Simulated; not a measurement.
## Structures of Cu$_{3}$O$_{2}$: which is lowest?

Plane-wave DFT with scalar-relativistic PAW potentials, cutoff 420 eV, Γ-centred meshes chosen by cell and gap, Gaussian smearing with energies taken to zero width. Every cell was relaxed (cell and atoms) in a run of its own, within the symmetry of its start. Functional: PBE.

Relaxed structures (starts from databases or built by putting these elements on another compound's sites):
A. I4/mmm, 5 atoms in the computed cell, a = 4.067 Å, c = 7.340 Å; sites (symmetry × multiplicity) Cu -4m2 × 4 + 4/mmm × 2, O mmm. × 4; start: database
B. P-3m1, 5 atoms in the computed cell, a = 2.899 Å, c = 7.080 Å; sites (symmetry × multiplicity) Cu -3m. × 1 + 3m. × 2, O 3m. × 2; start: built
C. R-3m, 5 atoms in the computed cell, a = 2.925 Å, c = 20.754 Å; sites (symmetry × multiplicity) Cu -3m × 3 + 3m × 6, O 3m × 6; start: built
D. R-3m, 5 atoms in the computed cell, a = 5.926 Å, c = 6.587 Å; sites (symmetry × multiplicity) Cu .2/m × 9, O 3m × 6; start: built

Problem. Rank them by energy. Could pressure change the order?

Solution.
```tsv
structure	group	E − E(lowest) (meV/atom)	V (Å³/atom)	gap on mesh (eV)
D	R-3m	0.0	13.36	0.00
A	I4/mmm	85	12.14	0.00
C	R-3m	133	10.25	0.00
B	P-3m1	165	10.30	0.00
```

D is lowest, 85 meV/atom under A. C is denser by 3.10 Å³/atom, so pressure favours it: ΔE/ΔV, with ΔE in eV and 1 eV/Å³ = 160.2 GPa, gives about 7 GPa for equal enthalpy if both cells were rigid, a rough figure since the two compress differently. Other structures may lie lower than all of these, and vibrations aren't counted.

Spin polarisation was left out, and a magnetic state may lie lower.

Run times: 4 timed runs behind this (PBE cell relaxation; inputs of 5 atoms) took 52 s to 7.9 min of wall time each, on one thread of various Arm Neoverse and Intel Xeon processors (where recorded). Launch command: `dft run input.yaml --threads 1 --pin off --max-ram 2560MiB --backend cpu --events-out ev --progress --plain --runs-dir out`. Some hosts were shared, so the times are rough. The program was a development build.
